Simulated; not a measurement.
# NiF2: two electronic states of one cell

An SCF can end in more than one state. Here NiF2, a database structure at a slightly changed volume, is run from each state found earlier: which lies lowest, and what else changes?

All numbers below are computed with an electronic-structure code (DFT, r2SCAN, with U_eff = 3.38 eV on Ni d, plane waves, PAW).

## (1) The cell

It takes space group P4_2/mnm (No. 136, tetragonal). Conventional cell: a = 4.709 Å, b = 4.709 Å, c = 3.123 Å, α = 90.00°, β = 90.00°, γ = 90.00°. Ni (site symmetry mmm) has 6 F at 2.01 to 2.04 Å as nearest neighbours. F (site symmetry m2m) is surrounded by 3 Ni at 2.01 to 2.04 Å.

The coordinates stand in the input below.

The states: A, Ni1 up, Ni2 down, Ni3 up, Ni4 down (collinear spin); B, Ni1 down, Ni2 down, Ni3 up, Ni4 up (collinear spin). Each run reads its own saved solution as saved_state.

## (2) Run from state A

Contents of input.yaml:

```yaml
crystal:
  lattice:
    - [9.41867704, 0.0, 0.0]
    - [0.0, 4.70933852, 0.0]
    - [0.0, 0.0, 3.12254682]
  atoms:
    - { symbol: Ni, position: [0.0, 0.0, 0.0], spin: 2.0 }
    - { symbol: Ni, position: [0.5, 0.0, 0.0], spin: -2.0 }
    - { symbol: Ni, position: [0.25, 0.5, 0.5], spin: 2.0 }
    - { symbol: Ni, position: [0.75, 0.5, 0.5], spin: -2.0 }
    - { symbol: F, position: [0.151, 0.302, 0.0] }
    - { symbol: F, position: [0.651, 0.302, 0.0] }
    - { symbol: F, position: [0.099, 0.802, 0.5] }
    - { symbol: F, position: [0.599, 0.802, 0.5] }
    - { symbol: F, position: [0.349, 0.698, 0.0] }
    - { symbol: F, position: [0.849, 0.698, 0.0] }
    - { symbol: F, position: [0.401, 0.198, 0.5] }
    - { symbol: F, position: [0.901, 0.198, 0.5] }
kpoints:
  mp_grid: { grid: [2, 4, 6], shift: [0, 0, 0] }
magnetization:
  spin_polarized: true
scf:
  occupations: { method: fermi_dirac }
  lower_state_search: "off"
  max_iter: 200
hamiltonian:
  pseudopotentials: { kind: paw }
  xc: r2scan
  hubbard:
    projectors: all-electron-ortho-atomic
    sites: [{ species: Ni, l: d, u_eff: 3.38 }]
basis:
  ecutwfc: 500
  fft_grid_basis: typed
output:
  forces: true
  stress: true
  eigenvalues: true
  bader: true
  populations: true
  elf: true
  write_potential: true
  volumetric_format: npy
  dos:
    e_range: [-12, 8]
    de: 0.05
    projected: { site_lists: { F: [F], Ni: [Ni] } }
  write_density: true
checkpoint:
  read: saved_state
```

On the command line:

```console
$ dft run input.yaml --threads 2 --pin off --max-ram 5120MiB --backend cpu --events-out ev --progress --plain --runs-dir out
```

## (4) State B: the run

input.yaml: that of step 2 with these lines changed.

```diff
@@ -6,6 +6,6 @@
   atoms:
-    - { symbol: Ni, position: [0.0, 0.0, 0.0], spin: 2.0 }
-    - { symbol: Ni, position: [0.5, 0.0, 0.0], spin: -2.0 }
-    - { symbol: Ni, position: [0.25, 0.5, 0.5], spin: 2.0 }
-    - { symbol: Ni, position: [0.75, 0.5, 0.5], spin: -2.0 }
+    - { symbol: Ni, position: [0.0, 0.0, 0.0] }
+    - { symbol: Ni, position: [0.5, 0.0, 0.0] }
+    - { symbol: Ni, position: [0.25, 0.5, 0.5] }
+    - { symbol: Ni, position: [0.75, 0.5, 0.5] }
     - { symbol: F, position: [0.151, 0.302, 0.0] }
@@ -18,4 +18,19 @@
     - { symbol: F, position: [0.901, 0.198, 0.5] }
+  symmetry: { detect: false, time_reversal: true }
 kpoints:
   mp_grid: { grid: [2, 4, 6], shift: [0, 0, 0] }
+  band_path:
+    path:
+      - [0.0, 0.0, 0.0]
+      - [0.0, 0.5, 0.0]
+      - [1.0, 0.5, 0.0]
+      - [0.0, 0.0, 0.0]
+      - [0.0, 0.0, 0.5]
+      - [0.0, 0.5, 0.5]
+      - [1.0, 0.5, 0.5]
+      - [0.0, 0.0, 0.5]
+      - [0.0, 0.5, 0.0]
+      - [0.0, 0.5, 0.5]
+      - [1.0, 0.5, 0.0]
+    npoints: 7
 magnetization:
```

(Steps that only read results are left out.)

Before running it: what results should come out? Wanted: for each run, free energy; largest site moment; size of the net moment; gap; pressure; largest force.

As calculated:

| state | free energy (meV/atom) | largest site moment (μB) | size of the net moment (μB/cell) | gap (eV) | pressure (GPa) | largest force (eV/Å) | SCF cycles |
| --- | --- | --- | --- | --- | --- | --- | --- |
| A | 2.4 | 1.77 | 0.00 | 5.43 | -3.9 | 0.17 | 14 |
| B | 0.0 | 1.77 | 0.00 | 5.38 | -4.0 | 0.14 | 12 |

What this shows: State B wins by 2.4 meV per atom over A. Gaps that take in a band path and gaps read on the mesh alone aren't sampled alike. Every run converged, so convergence alone does not show that a state is the lowest.

Limits of this run: gaps of Fe, Co and Ni magnets can come out low on these datasets.

Cost: of two timed runs behind this (inputs of 12 atoms), the shorter needed 2.9 min of wall time and the longer 4.4 min, on 2 threads of Intel Xeon Platinum 8259CL (Skylake/Cascade Lake). The hosts were shared, so the times are rough. The program was a development build.
